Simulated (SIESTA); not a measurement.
The system is Cr.

```xyz
1
Lattice="-1.4844 1.4844 1.4844 1.4844 -1.4844 1.4844 1.4844 1.4844 -1.4844" Properties=species:S:1:pos:R:3 pbc="T T T"
Cr    0.0000    0.0000    0.0000
```

Base run:

```yaml
Program: SIESTA 5.4.2
Functional: PBE
Potentials_or_basis: PseudoDojo 0.4 standard (PBE files)
Basis: DZP (energy shift 0.003 Ry; two zetas on semicore shells)
Grid_cutoff: 800 Ry
Energy_shift: 0.003 Ry
k_mesh: 12 × 12 × 12
Occupations: fermi-dirac, width 0.05 eV
Spin: collinear spin, ferromagnetic start
Starting_moments: "[3.0] μB"
Fixed_moment: 1 μB
```

Its results: pressure -17.8 GPa; site moments Cr +1.00 μB.

Problem. The run is repeated on the same cell with these changes: fixed moment from 1 μB to 4 μB. What comes out?

Solution. Pressure 54.5 GPa; site moments Cr +4.00 μB.

Caveats: the basis of atomic orbitals isn't converged, which shifts pressures, moduli and gaps; the total moment is fixed, so each spin has its own Fermi level; the moment is held away from its start (some runs); the pressure on the cell as given is tens of GPa (some runs).

Cost: of two timed runs behind this (PBE single point), the shorter took 77 s of wall time and the longer 1.8 min, on one thread of Intel Xeon Platinum 8488C (Sapphire Rapids). Launch command of the longer: `siesta Cr.fdf > Cr.out 2>&1`. The hosts were shared, so the times are rough.
